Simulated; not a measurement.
KAlO2 (started from an entry of an open crystallographic database), relaxed with r2SCAN in a plane-wave code: the symmetry is Fd-3m (No. 227, cubic); a = 7.979 Å in the conventional setting, 15.88 Å³ an atom. K is surrounded by 12 O at 3.31 Å and 4 Al at 3.46 Å and 4 K at 3.46 Å; Al is surrounded by 4 O at 1.73 Å and 4 K at 3.46 Å; O is surrounded by 2 Al at 1.73 Å and 6 K at 3.31 Å. The primitive cell holds 8 atoms in 127.01 Å³. No spin polarisation and no zero-point or thermal motion.

Computed values: HSE06 (4×4×4) gives a least gap of 4.56 eV, with the direct gap within 0.05 eV of it. In PBE's bands the lowest conduction level rises by 0.053 eV from Γ to the point 0.0787 1/Å along Γ–X; the direct gap at Γ is 3.07 eV. r2SCAN's ε∞ is 2.49.

Q: What is the density?

A: The cell holds 2 K, 2 Al, 4 O: M = 2×39.098 + 2×26.982 + 4×15.999 = 196.16 u in V = 127.01 Å³. ρ = 1.66054 × M/V = 1.66054 × 196.16/127.01 = 2.565 g/cm³, for the static r2SCAN lattice.

Q: At what wavelength does absorption set in by HSE06, excitons left aside?

A: λ = 1239.84 eV nm/E: 272 nm for the least gap. That lies in the ultraviolet, so by this gap the crystal is transparent to visible light.

Q: Estimate the electron mass at Γ from the rise of PBE's conduction level.

A: A parabola gives m*/mₑ = (ħ²/2mₑ) k²/ΔE = 3.810 × 0.0787²/0.053 = 0.445. The band flattens away from Γ; with E(1 + E/E_g) = ħ²k²/2m* the mass at the edge is 0.445/(1 + 0.053/3.07) = 0.438 (1/E_g is only a rough value for the bending). It is PBE's mass, and a gap that is too small makes it too light.

Q: What refractive index and reflectivity at normal incidence follow, below the gap and above the phonons?

A: n = √2.49 = 1.578; R = ((n − 1)/(n + 1))² = (0.578/2.578)² = 5.0 % a face.

The meshes of the hybrids are coarse, so their gaps aren't converged to the digits shown.

Cost: 5 timed runs behind this (inputs of 8 atoms) needed 3.8 to 24 s of wall time each (median 15 s), on 2 threads of AMD EPYC 7R13 (Zen 3), plus one NVIDIA H100 GPU for one of the runs. Of these: PBE band structure, 3.8 s on 2 threads; PBE relaxation, 9.9 s on 2 threads; r2SCAN relaxation, 15 s on 2 threads; HSE06 single point, 24 s on one NVIDIA H100 GPU, with 2 threads. The times give a sense of scale, and aren't a controlled comparison. The hosts were shared, so the times are rough. The program was a development build.
